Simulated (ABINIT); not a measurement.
## ZrPbO3: single point with LDA

ZrPbO3:

```
CELL_PARAMETERS angstrom
4.20893 0.00000 0.00000
0.00000 4.20893 0.00000
0.00000 0.00000 4.20893
ATOMIC_POSITIONS crystal
Pb 0.50000 0.50000 0.50000
Zr 0.00000 0.00000 0.00000
O 0.00000 0.50000 0.00000
O 0.00000 0.00000 0.50000
O 0.50000 0.00000 0.00000
```

The cell is a database's computed one.

```yaml
Program: ABINIT 10.8.3 (patched build)
Task: single point
Functional: LDA
Potentials_or_basis: PseudoDojo NC SR LDA v0.4.1 standard
Cutoff: 952 eV
k_mesh: 4 × 4 × 4
Occupations: fermi-dirac, width 0.05 eV
Spin: no spin polarisation
```

- Band gap on the k mesh: 2.17 eV, indirect (least direct gap 2.33 eV)
- Valence electrons inside the program's atomic spheres: Pb 9.99; Zr 8.27; O 6.14

Levels at points of the mesh, in eV from the valence-band top:
```tsv
k point	band 20	band 21	band 22	band 23	band 24	band 25
(0.00, 0.00, 0.00)	-0.46	-0.46	-0.46	3.52	3.52	3.52
(0.50, 0.00, 0.00)	-0.48	-0.48	-0.16	2.17	3.57	4.79
(0.50, 0.50, 0.00)	-1.71	-0.88	0.00	4.04	4.16	4.16
(0.50, 0.50, 0.50)	-0.02	-0.02	-0.02	5.31	5.31	5.31
```

It took 53 s on 1 thread of Arm Neoverse V1 (shared host), peak memory 0.09 GiB.

Caveat: spin-orbit coupling is left out, which as a rule narrows the gap of such compounds by several tenths of an eV. Expect the measured gap to be larger: semilocal functionals such as LDA lack the derivative discontinuity.
